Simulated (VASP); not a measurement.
Set up this calculation in VASP 6.6.1, as the native input.

```
Task                   : single point
Functional             : PBE
Potentials or basis    : VASP PAW PBE potentials, release 64 (Ga_d, P)
Cutoff                 : 520 eV
k mesh                 : 9 × 9 × 4
Occupations            : gaussian, width 0.02 eV
Spin                   : no spin polarisation
Dipole correction      : no
Further INCAR settings : ALGO = Normal; EDIFF = 1e-06; NBANDS = 26
```

The structure of GaP lies in POSCAR:

```
GaP
1.0
    3.8417188846      0.0000000000      0.0000000000
   -1.9208594423      3.3270261483      0.0000000000
    0.0000000000      0.0000000000      6.3329327300
Ga P
2 2
Direct
    0.6675595636      0.3367538021      0.5069107132
    0.3333333300      0.6666666700      0.0000544900
    0.6666666700      0.3333333300      0.8739455100
    0.3333333300      0.6666666700      0.3739455100
```

The cell comes from a database or a generator and needn't be the stable form of this composition.

The cell isn't the ideal one: one atom moved.

These files were run (other wordings do the same):

INCAR

```
PREC     = Accurate       # precision mode
ENCUT    = 520            # plane-wave cutoff, eV
EDIFF    = 1E-6           # SCF threshold, eV
ISMEAR   = 0              # smearing method
SIGMA    = 0.02           # smearing width, eV
LREAL    = False          # projectors in reciprocal space
LASPH    = True           # aspherical terms in the spheres
NELM     = 60             # most SCF steps
ALGO     = Normal         # electronic algorithm
ISIF     = 2              # what is computed and relaxed
LWAVE    = False          # write WAVECAR
LCHARG   = False          # write CHGCAR
GGA      = PE             # functional
NBANDS   = 26             # bands
```

KPOINTS

```
Automatic mesh
0
Gamma
  9 9 4
```

Potentials or basis: VASP PAW PBE potentials, release 64 (Ga_d, P).

Run with:

```sh
$ cat potpaw_PBE.64/Ga_d/POTCAR potpaw_PBE.64/P/POTCAR > POTCAR
$ mpirun -np 1 vasp_std > vasp.out
```

It gave:

| Property | Result |
| --- | --- |
| Pressure | 2.5 GPa |
| Largest force | 0.559 eV/Å |
| Band gap on the k mesh | 1.35 eV, direct |

Caveat: an odd mesh through Γ misses points on the zone boundary, where band edges often lie.

It took 6.9 min on 1 thread of AMD EPYC 7R43 64-Core Processor (Zen 3) (shared host), peak memory 0.36 GiB.
